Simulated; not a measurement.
Runs of the program on Te2Au. It takes space group C2/m (No. 12, monoclinic). Conventional cell: a = 7.195 Å, b = 4.415 Å, c = 5.070 Å, α = 90.00°, β = 90.04°, γ = 90.00°. Au (site symmetry 2/m) is surrounded by 6 Te at 2.67 to 2.98 Å. Te (site symmetry m) has 3 Au at 2.67 to 2.98 Å as nearest neighbours.

| level | gap on the mesh (eV) | pressure (GPa) | relaxed volume (Å³/atom) |
| --- | --- | --- | --- |
| PBEsol+D4 | none | 0.0 | (a) |
| PBEsol+D3(BJ) | none | 0.0 | 24.39 |
| PBEsol | none | 0.0 | 25.37 |
| PBEsol+D3(BJ)-ATM | none | 0.0 | 24.53 |

Alike in all rows: task relaxation of cell and atoms; potentials or basis built-in PAW; no spin polarisation; cell relaxed; k mesh 7 × 7 × 5; cutoff (eV) 420; smearing fermi-dirac 0.05 eV.

Fill in the values left out.

(a) 24.74.

Caveats: the plane-wave basis is chosen anew once the cell has moved, so the energies of steps on either side of that aren't comparable; the PAW data sets come from PBE, with cores solved anew for the run's functional, which leaves a small shift of forces and pressure; pairwise dispersion overbinds metals, which lowers pressure and volume (some runs).

A k mesh can miss the band edges, and the runs leave out spin-orbit coupling on Au, Te.

A gap of «none» marks a metal or a gap under the smearing width.

Time and hardware: 4 timed runs behind this (inputs of 3 atoms) took 35 to 42 s of wall time each, on 2 threads of Arm Neoverse V2. For example: PBEsol cell relaxation, 35 s; PBEsol+D4 cell relaxation, 38 s; PBEsol+D3(BJ) cell relaxation, 38 s. The times give a sense of scale, and aren't a controlled comparison. The hosts were shared with other jobs. The program was a development build.
